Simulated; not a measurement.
Input of a run:

Contents of input.yaml:

```yaml
crystal:
  lattice:
    - [-2.0874049957, 2.0874049957, 5.7004824007]
    - [2.0874049957, -2.0874049957, 5.7004824007]
    - [2.0874049957, 2.0874049957, -5.7004824007]
  atoms:
    - { symbol: Ru, position: [0.75, 0.25, 0.5] }
    - { symbol: Ru, position: [0.25, 0.75, 0.5] }
    - { symbol: Sr, position: [0.0, 0.0, 0.0] }
    - { symbol: As, position: [0.35677798, 0.35677798, 0.0] }
    - { symbol: As, position: [0.64322202, 0.64322202, 0.0] }
hamiltonian:
  xc: r2scan
  pseudopotentials: { kind: paw }
  dispersion: d3bjatm
kpoints:
  mp_grid: { grid: [9, 9, 9] }
scf:
  occupations: { method: fermi_dirac, width: 0.05 }
output:
  forces: true
  stress: true
  eigenvalues: true
relax:
  f_tol: 0.01
  max_steps: 40
  cell: { stress_tol: 0.05 }
```

Potentials or basis: built-in PAW.

The run is started by

```sh
$ dft run input.yaml --threads 2 --pin off --max-ram 5632MiB --backend cpu --events-out ev --progress --plain --runs-dir out
```

(1) Estimate the band gap on the k mesh.

(2) What does it give for the relaxed volume?

(3) Estimate the space group after relaxing (to 0.05 Å).

(4) Estimate the relaxed cell.

## Answers

(1) none (metal or under the smearing width).

(2) 19.53 Å³/atom.

(3) I4/mmm (No. 139).

(4) a = 6.361 Å, b = 6.361 Å, c = 6.361 Å, α = 141.81°, β = 141.81°, γ = 55.11°.

Caveat: pairwise dispersion overbinds metals, which lowers pressure and volume; the PAW data sets come from PBE, with cores solved anew for the run's functional, which leaves a small shift of forces and pressure.

The run behind this (5 atoms in its input) took 79 s on 2 threads of Intel Xeon Platinum 8488C (Sapphire Rapids), with a peak memory of 0.86 GiB. The host was shared, and the program was a development build.
